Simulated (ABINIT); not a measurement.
Li2O:

```xyz
3
Lattice="0.0000 2.3269 2.3269 2.3269 0.0000 2.3269 2.3269 2.3269 0.0000" Properties=species:S:1:pos:R:3 pbc="T T T"
O     0.0000    0.0000    0.0000
Li    1.1634    1.1634    1.1634
Li    3.4903    3.4903    3.4903
```

The cell comes from a database or a generator and needn't be the stable form of this composition.

Program: ABINIT 10.8.3 (patched build). Alike in all runs: no spin polarisation; cell as given.

Order these runs on this cell by their band gap on the k mesh, lowest first.
A. level TB-mBJ; potentials or basis JTH PAW LDA v2.0; k mesh 10 × 10 × 10; cutoff (eV) 762; smearing fermi-dirac 0.05 eV; fine-grid cutoff 1360.57 eV
B. level r2SCAN; potentials or basis JTH PAW PBE v2.0; k mesh 10 × 10 × 10; cutoff (eV) 762; smearing fermi-dirac 0.05 eV; fine-grid cutoff 1360.57 eV
C. level HSE06; potentials or basis PseudoDojo NC SR PBE v0.4.1 standard; k mesh 6 × 6 × 6; cutoff (eV) 952; smearing fixed; most SCF steps 60
D. level LDA; potentials or basis JTH PAW LDA v2.0; k mesh 10 × 10 × 10; cutoff (eV) 626; smearing fermi-dirac 0.05 eV; fine-grid cutoff 1224.51 eV

D (4.75 eV), B (5.65 eV), C (6.49 eV), A (7.23 eV).

Caveats: Libxc's HSE differs a little from that of other programs (some runs); the constant c of TB-mBJ comes from the pseudo density here, which moves gaps by up to 0.3 eV between sets of potentials (some runs).

A k mesh can miss the band edges.

Runs at the PBE level aren't shown here.

Wall times with 3 atoms in the input: LDA band structure, 29 s on one thread; r2SCAN band structure, 2.1 min on one thread; TB-mBJ band structure, 4.2 min on one thread; HSE06 single point, 11 min on 8 MPI ranks. They ran on Arm Neoverse V2. Launch command of the longest: `mpirun --bind-to none -np 8 abinit run.abi > log 2>&1`. Each time covers all that its run computed. The hosts were shared with other jobs, which can slow a run.
